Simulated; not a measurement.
Set up this calculation, as the native input.

* Task: band structure
* Functional: PBEsol
* Potentials or basis: built-in PAW
* Cutoff: 420 eV (not typed: the program's choice for these potentials)
* k mesh: 7 × 7 × 7
* Occupations: fermi-dirac, width 0.05 eV
* Spin: no spin polarisation
* Path: [["G", "X", "Y", "S", "G", "Z", "S1", "N", "P", "Y1", "Z"], ["X", "P"]]
* Points for each segment of the path: 10

Ta2O5:

```
Ta O
1.0
    -2.65173    2.65173    4.79352
     2.65173   -2.65173    4.79352
     2.65173    2.65173   -4.79352
Ta O
2 5
Direct
  0.80191 0.80191 0.00000
  0.19809 0.19809 0.00000
  0.50000 0.50000 0.50000
  0.00000 0.00000 0.50000
  0.00000 0.50000 0.00000
  0.50000 0.00000 0.00000
  0.00000 0.00000 0.00000
```

The cell comes from a database or a generator and needn't be the stable form of this composition.

These files were run (other wordings do the same):

input.yaml

```yaml
crystal:
  lattice:
    - [-2.651726, 2.651726, 4.793525]
    - [2.651726, -2.651726, 4.793525]
    - [2.651726, 2.651726, -4.793525]
  atoms:
    - { symbol: Ta, position: [0.801911, 0.801911, 0.0] }
    - { symbol: Ta, position: [0.198089, 0.198089, 0.0] }
    - { symbol: O, position: [0.5, 0.5, 0.5] }
    - { symbol: O, position: [0.0, 0.0, 0.5] }
    - { symbol: O, position: [0.0, 0.5, 0.0] }
    - { symbol: O, position: [0.5, 0.0, 0.0] }
    - { symbol: O, position: [0.0, 0.0, 0.0] }
hamiltonian:
  xc: pbesol
  pseudopotentials: { kind: paw }
kpoints:
  mp_grid: { grid: [7, 7, 7] }
  band_path:
    path:
      - [[0.0, 0.0, 0.0], [0.5, -0.5, 0.0], [0.5, -0.5, 0.1530091155], [0.3265045578, -0.3265045578, 0.3265045578], [0.0, 0.0, 0.0], [0.5, 0.5, -0.5], [0.6734954422, 0.3265045578, -0.3265045578], [0.5, 0.0, 0.0], [0.75, -0.25, -0.25], [0.8469908845, 0.1530091155, -0.5], [0.5, 0.5, -0.5]]
      - [[0.5, -0.5, 0.0], [0.75, -0.25, -0.25]]
    npoints: 10
scf:
  occupations: { method: fermi_dirac, width: 0.05 }
  n_extra_bands: 17
output:
  forces: true
  stress: true
  eigenvalues: true
  fatbands: false
  write_density: true
  write_potential: true
  elf: true
  volumetric_format: npy
```

Potentials or basis: built-in PAW.

Run with:

```bash
$ dft run input.yaml --threads 4 --pin off --max-ram 11264MiB --backend cpu --events-out ev --progress --plain --runs-dir out
```

Results of the run:

```yaml
Pressure: -4.1 GPa
Largest_force: 0.117 eV/Å
Band_gap_on_the_k_mesh: 1.63 eV, direct
Band_gap_along_the_path: 1.63 eV, direct
```

Caveat: the pressure holds a Pulay correction of +0.5 GPa for the finite cutoff; spin-orbit coupling is left out, which moves the levels of the heavy elements; the PAW data sets come from PBE, with cores solved anew for the run's functional, which leaves a small shift of forces and pressure.

Wall time 7.7 s on 4 threads of Arm Neoverse V1, with other jobs on the host, peak memory 0.69 GiB.
